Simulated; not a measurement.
# Gradients around a point defect in PbS with an S vacancy

Defect: an S vacancy, cell charge +2, 53 atoms; a supercell of PbS (rock salt type, Fm-3m) built from a COD entry (the entry's cell lengths or inner coordinates differ somewhat from later room-temperature determinations), with all atoms left at the host's positions.

Space group Fm-3m (No. 225); a = 17.7945 Å.

| site | Wyckoff | site symmetry | x | y | z |
| --- | --- | --- | --- | --- | --- |
| Pb1 | 32f | .3m | 0.3333 | 0.8333 | 0.8333 |
| Pb2 | 24e | 4m.m | 0.5000 | 0.0000 | 0.8333 |
| Pb6 | 48h | m.m2 | 0.8333 | 0.1667 | 0.0000 |
| Pb27 | 4a | m-3m | 0.0000 | 0.5000 | 0.5000 |
| S28 | 48i | m.m2 | 0.6667 | 0.1667 | 0.0000 |
| S31 | 32f | .3m | 0.8333 | 0.1667 | 0.1667 |
| S41 | 24e | 4m.m | 0.0000 | 0.5000 | 0.3333 |

One atom of each set is listed; the run and its k-mesh use a cell of 53 atoms with edges of 12.58, 12.58, 12.58 Å.

The vacancy sits at fractional position (0.5000, 0.0000, 0.0000).

Computed with an electronic-structure code: DFT, PBE, plane waves and PAW, scalar-relativistic, 420 eV cutoff, Γ-centred 2×2×2 k-points, Fermi–Dirac smearing 0.01 eV, cell charge +2.

V_zz is the principal component of the electric field gradient with the largest magnitude, η = (V_xx − V_yy)/V_zz and C_Q = eQV_zz/h.

Moments used: Q(33S) = -69.40 mb. A dash for C_Q marks nuclei without such a moment.

(1) List the sites by distance from the defect with their parameters.

Answers

(1) The run is not spin-polarised.

```csv
site,atoms alike,distance (Å),V_zz (10²¹ V/m²),η,C_Q (MHz)
Pb2,6,2.97,3.46,0.00,–
S28,12,4.19,0.39,0.50,-0.663
Pb1,8,5.14,0.067,0.00,–
S41,6,5.93,3.01,0.00,-5.05
Pb6,12,6.63,-1.83,0.15,–
S31,8,7.26,0.023,0.00,-0.039
Pb27,1,8.90,0.00,–,–
```

In the pure host every site is cubic and has no gradient, so all of these come from the defect and its images; values under about 0.05 can also be numerical noise.

The defect repeats with the cell of 53 atoms, so it feels its images. Pb6, S31 and Pb27 lie about as near to a second image as to the first, so V_zz and η there (zeros too) aren't those beside a lone defect. The gap on the mesh is only 0.13 eV, so the electronic state itself may be unsound. A uniform background compensates the cell's charge. Spin–orbit coupling is left out, which by the program's warning shifts gradients at and beside heavy atoms such as Pb by some per cent, and by up to a factor of two. With a gap of 0.1 eV on this mesh, small gradients can still move by 0.1 × 10²¹ V/m² or more as the k-mesh gets denser. The neighbours have not yet relaxed around the defect (largest force 0.33 eV/Å), and relaxing can change the values around it severalfold.

Timing: the run behind this (53 atoms in its input) took 60 s (wall time) on 4 threads of Arm Neoverse V1, with a peak memory of 6.2 GiB. Launch command: `dft run input.yaml --threads 4 --pin off --max-ram 8192MiB --backend cpu --events-out ev --progress --plain --runs-dir out`. The machine was shared, so the time is rough. The program was a development build.
